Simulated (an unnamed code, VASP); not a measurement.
Two plane-wave programs on LiH3O2

INCAR

```
SYSTEM = LiH3O2
PREC = Accurate
ENCUT = 520
EDIFF = 1E-8
ISMEAR = -1
SIGMA = 0.02
LREAL = .False.
LASPH = .True.
NELM = 60
ALGO = Normal
ISIF = 2
LWAVE = .False.
LCHARG = .False.
GGA = PE
LEFG = .True.
NBANDS = 30
```

KPOINTS

```
regular mesh
0
Gamma
  4 4 7
  0 0 0
```

The input POSCAR:

```
LiH3O2
1.0
    3.6850000000     -4.1300000000      0.0000000000
    3.6850000000      4.1300000000      0.0000000000
   -1.1067200000      0.0000000000      2.9918700000
Li H O
2 6 4
Direct
    0.6526000000      0.3474000000      0.5000000000
    0.3474000000      0.6526000000      0.5000000000
    0.9890000000      0.2250000000      0.0040000000
    0.7750000000      0.0110000000      0.9960000000
    0.0110000000      0.7750000000      0.9960000000
    0.2250000000      0.9890000000      0.0040000000
    0.2370000000      0.2370000000      0.6310000000
    0.7630000000      0.7630000000      0.3690000000
    0.7934000000      0.2066000000      0.0000000000
    0.2066000000      0.7934000000      0.0000000000
    0.2857000000      0.2857000000      0.3952000000
    0.7143000000      0.7143000000      0.6048000000
```

Input for the unnamed code:

```yaml
crystal:
  lattice:
    - [3.685, -4.13, 0.0]
    - [3.685, 4.13, 0.0]
    - [-1.10672, 0.0, 2.99187]
  atoms:
    - { symbol: Li, position: [0.6526, 0.3474, 0.5] }
    - { symbol: Li, position: [0.3474, 0.6526, 0.5] }
    - { symbol: H, position: [0.989, 0.225, 0.004] }
    - { symbol: H, position: [0.775, 0.011, 0.996] }
    - { symbol: H, position: [0.011, 0.775, 0.996] }
    - { symbol: H, position: [0.225, 0.989, 0.004] }
    - { symbol: H, position: [0.237, 0.237, 0.631] }
    - { symbol: H, position: [0.763, 0.763, 0.369] }
    - { symbol: O, position: [0.7934, 0.2066, 0.0] }
    - { symbol: O, position: [0.2066, 0.7934, 0.0] }
    - { symbol: O, position: [0.2857, 0.2857, 0.3952] }
    - { symbol: O, position: [0.7143, 0.7143, 0.6048] }
kpoints:
  mp_grid: { grid: [4, 4, 7] }
scf:
  occupations: { method: fermi_dirac, width: 0.02 }
hamiltonian:
  xc: pbe
  pseudopotentials: { kind: paw }
output:
  forces: true
  stress: true
  populations: true
  efg:
    quadrupole_moments_barn: { Li: -0.0401, H: 0.00285783, O: -0.02558 }
    contact_densities: true
```

Alike in both runs: task electric field gradients; functional PBE; k mesh 4 × 4 × 7; occupations fermi-dirac, width 0.02 eV; no spin polarisation.

|  | VASP | unnamed code |
| --- | --- | --- |
| version | VASP 6.6.1 | unnamed code |
| potentials or method | VASP PAW PBE potentials, release 64 (Li_sv, H, O) | plane-wave PAW, scalar-relativistic |
| plane-wave cutoff (eV) | 520 | 420 |
| valence electrons in the cell | 36 | 36 |

```tsv
	VASP	unnamed code	unnamed code less VASP
gap on the k mesh at the Fermi level (eV)	3.83	3.85	+0.016
rms of the force components (eV/Å)	1.311	1.301	-0.0103
Vzz of the field gradient on the site that differs most (V/Å²)	127.2	128.8	+1.65
```

Atom by atom the forces differ by 0.072 eV/Å (rms over components).

Caveats: an odd mesh through Γ misses points on the zone boundary, where band edges often lie; forces of over 1 eV/Å show positions far from the minimum, so gaps and moduli don't describe the material at rest. As with any semilocal functional, this PBE gap is likely too small.

How long it took:

|  | unnamed code | VASP |
| --- | --- | --- |
| wall time | 8.2 s | not given |
| run on | 1 thread | 1 core |
| processor | Arm Neoverse V1 | Intel Xeon Platinum 8488C (Sapphire Rapids) |
| launch command | `dft run input.yaml --threads 1 --pin off --max-ram 2560MiB --backend cpu --events-out ev --progress --plain --runs-dir out` | `mpirun -np 1 vasp_std > vasp.out` |

Each time is that of a single run on a host shared with other jobs, which can slow it. A time includes anything else that the run computed. The unnamed code was a development build.
